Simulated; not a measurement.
**Ba2HfO4: the band gap up the ladder of functionals**

An exercise on one series of results from a longer session: the logs are not shown, and one member is left open.

Code: an electronic-structure code. PAW datasets, plane waves. Spin-unpolarised throughout; all numbers are computed.

## Starting point

The cell was relaxed beforehand with r2SCAN.

The symmetry is I4/mmm (No. 139, tetragonal); a = 4.167 Å, c = 13.481 Å in the conventional setting, 16.72 Å³ an atom. Around Ba lie 9 O at 2.65–2.95 Å; around Hf lie 6 O at 2.08–2.10 Å; around O lie 2 Hf at 2.08 Å and 4 Ba at 2.88 Å; around O lie 1 Hf at 2.10 Å and 5 Ba at 2.65–2.95 Å.

As a file:

```cif
data_structure
_symmetry_space_group_name_H-M 'P 1'
_symmetry_Int_Tables_number 1
_cell_length_a 7.3562
_cell_length_b 7.3562
_cell_length_c 7.3562
_cell_angle_alpha 147.098
_cell_angle_beta 147.098
_cell_angle_gamma 47.219
_cell_volume 117.01
loop_
_atom_site_label
_atom_site_type_symbol
_atom_site_fract_x
_atom_site_fract_y
_atom_site_fract_z
_atom_site_occupancy
Ba1 Ba 0.35238 0.35238 0.00000 1
Ba2 Ba 0.64762 0.64762 0.00000 1
Hf1 Hf 0.00000 0.00000 0.00000 1
O1 O 0.50000 0.00000 0.50000 1
O2 O 0.00000 0.50000 0.50000 1
O3 O 0.15606 0.15606 0.00000 1
O4 O 0.84394 0.84394 0.00000 1
```

Set-up of the first run:

input.yaml reads:

```yaml
crystal:
  lattice:
    - [-2.0832533314, 2.0832533314, 6.7404545291]
    - [2.0832533314, -2.0832533314, 6.7404545291]
    - [2.0832533314, 2.0832533314, -6.7404545291]
  atoms:
    - { symbol: Ba, position: [0.3523777872, 0.3523777872, 0.0] }
    - { symbol: Ba, position: [0.6476222128, 0.6476222128, 0.0] }
    - { symbol: Hf, position: [0.0, 0.0, 0.0] }
    - { symbol: O, position: [0.5, 0.0, 0.5] }
    - { symbol: O, position: [0.0, 0.5, 0.5] }
    - { symbol: O, position: [0.1560550071, 0.1560550071, 0.0] }
    - { symbol: O, position: [0.8439449929, 0.8439449929, 0.0] }
kpoints:
  mp_grid: { grid: [8, 8, 8] }
  band_path:
    path:
      - [[0.0, 0.0, 0.0], [3.779671693567e-18, -3.779671693567e-18, 0.5], [0.25, 0.25, 0.25], [2.668620747303e-17, 0.5, -2.668620747303e-17], [0.0, 0.0, 0.0], [0.5, 0.5, -0.5], [0.2738806317709, 0.7261193682291, -0.2738806317709]]
      - [[-0.2738806317709, 0.2738806317709, 0.2738806317709], [0.0, 0.0, 0.0]]
      - [[3.779671693567e-18, -3.779671693567e-18, 0.5], [-0.04776126354187, 0.04776126354187, 0.5]]
      - [[0.5, 0.5, -0.04776126354187], [0.5, 0.5, -0.5]]
    npoints: 10
hamiltonian:
  xc: pbe
scf:
  occupations: { method: fermi_dirac, width: 0.02 }
  n_extra_bands: 5
output:
  forces: true
  stress: true
  eigenvalues: true
```

The run is started by

```bash
$ dft run input.yaml --threads 4 --pin off --max-ram 6451MiB --backend cpu --events-out ev --progress --plain --runs-dir out
```

Among the steps run: PBE bands along the symmetry lines; r2SCAN at the same geometry; HSE06; Single point with PBE+SOC; Single point with PBE0.

One of the session's tables, all rows but one given; the rest of the session is left out.

```
  level  gap (eV)
    PBE      3.45
 r2SCAN      3.84
  HSE06      4.85
PBE+SOC      3.45
   PBE0         ?
```

**Question.** Estimate the row for PBE0.

The run gave: gap (eV): 5.59. In the column «gap (eV)» it is the highest.

Meshes: PBE 8×8×8, r2SCAN 8×8×8, HSE06 6×6×6, PBE+SOC 8×8×8, PBE0 6×6×6

PBE+SOC gives the least gap, 3.45 eV, and PBE0 the largest, 5.59 eV. PBE reaches 71 % of the HSE06 value, and r2SCAN 79 %. PBE0 lies 0.73 eV above HSE06, which differs from it by screening the long-range exchange.

Caveats from the session: Warnings in the runs' records: stress exchange threshold loose, stress scf threshold loose.

Timing: 5 timed runs behind this (inputs of 7 atoms) took 8.5 s to 7.4 min of wall time each (median 54 s), on 4 threads of Arm Neoverse V2. For example: PBE band structure, 8.5 s; r2SCAN single point, 16 s; HSE06 single point, 7.3 min; PBE0 single point, 7.4 min. Each time covers all that its run computed. The hosts were shared, so the times are rough. The program was a development build.
